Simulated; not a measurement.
Relaxed bulk SnAu:

```cif
data_structure
_symmetry_space_group_name_H-M 'P6_3/mmc'
_symmetry_Int_Tables_number 194
_cell_length_a 4.4142
_cell_length_b 4.4142
_cell_length_c 5.6698
_cell_angle_alpha 90.000
_cell_angle_beta 90.000
_cell_angle_gamma 120.000
_cell_volume 95.68
loop_
_atom_site_label
_atom_site_type_symbol
_atom_site_symmetry_multiplicity
_atom_site_Wyckoff_symbol
_atom_site_fract_x
_atom_site_fract_y
_atom_site_fract_z
_atom_site_occupancy
Sn1 Sn 2 c 0.33333 0.66667 0.25000 1
Au1 Au 2 a 0.00000 0.00000 0.00000 1
```

Miller indices refer to the conventional cell of P6_3/mmc (No. 194), a = 4.414 Å, b = 4.414 Å, c = 5.670 Å, α = 90.00°, β = 90.00°, γ = 120.00°.

Consider the (100) slab of 9 planes, 10.2 Å thick with 15 Å of vacuum as cut; outer planes Sn (top) and Au (bottom), all atoms relaxed.

Level of theory: DFT PBE, scalar-relativistic, plane waves, PAW. Plane waves to 420 eV, a k mesh through Γ of 8×6×1 on the computed 12-atom cell and Gaussian smearing (0.10 eV); no spin polarisation. A dipole correction removes the field between periodic images along c.

Question: Estimate the surface energy (mean of both faces).

Answer: 0.79 J/m².

Question: Estimate the work function.

Answer: 4.18 eV (top), 4.65 eV (bottom).

Question: Predict the dipole of the slab along +c, per cell.

Answer: 0.06 e·Å.

Question: The top two planes lie 1.274 Å apart in the bulk. How does relaxation change this?

Answer: The spacing becomes 0.893 Å (-29.9 %).

Spin-orbit coupling is left out, which matters for the bands of heavy elements.

Wall time of the runs, where recorded: PBE cell relaxation (4 atoms), 21 s on 2 threads; PBE single point (2 runs, 4 to 12 atoms), 85 to 98 s each on 1 to 2 threads; PBE relaxation (12 atoms), 10 min on 2 threads. They ran on various Arm Neoverse and Intel Xeon processors. Each time covers all that its run computed. The hosts were shared, so the times are rough. The program was a development build.
